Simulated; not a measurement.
Geometry optimisation: input, command and trajectory.

```yaml
crystal:
  lattice:
    - [-3.2073708299, 3.2073708299, 2.6149926237]
    - [3.2073708299, -3.2073708299, 2.6149926237]
    - [3.2073708299, 3.2073708299, -2.6149926237]
  atoms:
    - { symbol: Zr, position: [0.1523216731, 0.6523216731, 0.8046433463] }
    - { symbol: Zr, position: [0.6523216731, 0.8476783269, 0.5] }
    - { symbol: Zr, position: [0.8476783269, 0.3476783269, 0.1953566537] }
    - { symbol: Zr, position: [0.3476783269, 0.1523216731, 0.5] }
    - { symbol: Ga, position: [0.75, 0.75, 0.0] }
    - { symbol: Ga, position: [0.25, 0.25, 0.0] }
basis:
  ecutwfc: 420
kpoints:
  mp_grid: { grid: [8, 8, 8] }
hamiltonian:
  xc: pbesol
scf:
  occupations: { method: gaussian, width: 0.1 }
output:
  forces: true
  stress: true
  eigenvalues: true
relax:
  adjacent_minimum: "off"
  f_tol: 0.01
  max_steps: 30
  cell: { stress_tol: 0.1, fix: [volume] }
```

```bash
dft run input.yaml --threads 1 --pin off --max-ram 2560MiB --backend cpu --events-out ev --progress --plain --runs-dir out
```

Computed with DFT PBEsol, scalar-relativistic, plane waves, PAW.

The volume is held at 0.91 times that of the relaxed cell.

Of 4 frames 3 are shown, positions in Å and forces in eV/Å; the SCF threshold varies from step to step. Steps run on the plane waves of an earlier cell, with a Pulay correction in the pressure. The basis is chosen afresh for the last frame, the zero of the energies, and at times for earlier ones too; energy and pressure can step there, also at an unchanged geometry. Where two frames share a geometry here, they differ by under 2 meV/atom and 0.3 GPa. The mark taken_back stands on steps that the optimiser undid.

```xyz
6
Lattice="-3.2074 3.2074 2.6150 3.2074 -3.2074 2.6150 3.2074 3.2074 -2.6150" Properties=species:S:1:pos:R:3:forces:R:3 pbc="T T T" step=1 free_energy_over_end_meV_per_atom=0.14 pressure_GPa=13.01
Zr    4.1845    0.9771    0.0000   -0.0557   -0.0557    0.0000
Zr    2.2303    0.9771    2.6150    0.0557   -0.0557    0.0000
Zr   -0.9771    2.2303    2.6150    0.0557    0.0557    0.0000
Zr    0.9771    2.2303    0.0000   -0.0557    0.0557    0.0000
Ga    0.0000    0.0000    3.9225    0.0000    0.0000    0.0000
Ga    0.0000    0.0000    1.3075    0.0000    0.0000    0.0000
6
Lattice="-3.2085 3.2085 2.6132 3.2085 -3.2085 2.6132 3.2085 3.2085 -2.6132" Properties=species:S:1:pos:R:3:forces:R:3 pbc="T T T" step=2 free_energy_over_end_meV_per_atom=0.68 pressure_GPa=12.76 taken_back
Zr    4.1739    0.9654    0.0000    0.1224    0.1224    0.0000
Zr    2.2431    0.9654    2.6132   -0.1224    0.1224    0.0000
Zr   -0.9654    2.2431    2.6132   -0.1224   -0.1224    0.0000
Zr    0.9654    2.2431    0.0000    0.1224   -0.1224    0.0000
Ga    0.0000    0.0000    3.9198    0.0000    0.0000    0.0000
Ga    0.0000    0.0000    1.3066    0.0000    0.0000    0.0000
6
Lattice="-3.2074 3.2074 2.6149 3.2074 -3.2074 2.6149 3.2074 3.2074 -2.6149" Properties=species:S:1:pos:R:3:forces:R:3 pbc="T T T" step=4 free_energy_over_end_meV_per_atom=0.00 pressure_GPa=12.93
Zr    4.1808    0.9734    0.0000   -0.0007   -0.0007    0.0000
Zr    2.2341    0.9734    2.6149    0.0007   -0.0007    0.0000
Zr   -0.9734    2.2341    2.6149    0.0007    0.0007    0.0000
Zr    0.9734    2.2341    0.0000   -0.0007    0.0007    0.0000
Ga    0.0000    0.0000    3.9224    0.0000    0.0000    0.0000
Ga    0.0000    0.0000    1.3075    0.0000    0.0000    0.0000
```

The run took 75 s on 1 thread of Arm Neoverse V1 (shared host), peak memory 0.52 GiB.